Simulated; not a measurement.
**Ni3Se2: the effect of fixed moment**

Crystal: Ni3Se2.

```
Se Ni
1.0
     3.01509    1.74076    2.42004
    -3.01509    1.74076    2.42004
     0.00000   -3.48153    2.42004
Se Ni
2 3
Direct
  0.75000 0.75000 0.75000
  0.25000 0.25000 0.25000
  0.25000 0.75000 0.50000
  0.75000 0.50000 0.25000
  0.50000 0.25000 0.75000
```

Alike in all runs:

| Item | Value |
| --- | --- |
| Program | unnamed code |
| Task | single point |
| Functional | PBE |
| Potentials or basis | built-in PAW |
| Cutoff | 420 eV (not typed: the program's choice for these potentials) |
| k mesh | 5 × 5 × 5 |
| Occupations | fermi-dirac, width 0.05 eV |

Problem. One run gave: energy over the lowest run 191.6 meV/atom; pressure 7.1 GPa; largest force 1.11 eV/Å. Which fixed moment did it use?
A. 0.8
B. 3
C. 2.2
D. 1.5
E. 3.8

Solution. B.

| fixed moment | spin | starting moments | energy over the lowest run (meV/atom) | pressure (GPa) | largest force (eV/Å) |
| --- | --- | --- | --- | --- | --- |
| 0 | collinear spin, program default start | - | 0.0 | 1.8 | 0.52 |
| 0.8 | collinear spin, ferromagnetic start | [0.0, 0.0, 0.2666666667, 0.2666666667, 0.2666666667] μB | 17.2 | 2.3 | 0.54 |
| 1.5 | collinear spin, ferromagnetic start | [0.0, 0.0, 0.5, 0.5, 0.5] μB | 60.7 | 3.5 | 0.62 |
| 2.2 | collinear spin, ferromagnetic start | [0.0, 0.0, 0.7333333333, 0.7333333333, 0.7333333333] μB | 114.8 | 5.0 | 0.81 |
| 3 | collinear spin, ferromagnetic start | [0.0, 0.0, 1.0, 1.0, 1.0] μB | 191.6 | 7.1 | 1.11 |
| 3.8 | collinear spin, ferromagnetic start | [0.0, 0.0, 1.2666666667, 1.2666666667, 1.2666666667] μB | 284.4 | 9.8 | 1.43 |
| 4.5 | collinear spin, ferromagnetic start | [0.0, 0.0, 1.5, 1.5, 1.5] μB | 470.6 | 12.2 | 1.56 |
| 6 | collinear spin, ferromagnetic start | [0.0, 0.0, 2.0, 2.0, 2.0] μB | 1086.1 | 19.0 | 1.72 |

Caveats: the cell's inner coordinates are idealised or old, which leaves forces on the atoms; the total moment is fixed, so each spin has its own Fermi level; the thresholds are loose for stress.

Cost: 8 timed runs behind this (PBE single point; inputs of 5 atoms) needed 5.3 to 16 s of wall time each (median 12 s), on 2 threads of Arm Neoverse V2. Launch command: `dft run input.yaml --threads 2 --pin off --max-ram 5632MiB --backend cpu --events-out ev --progress --plain --runs-dir out`. The hosts were shared, and the program was a development build.
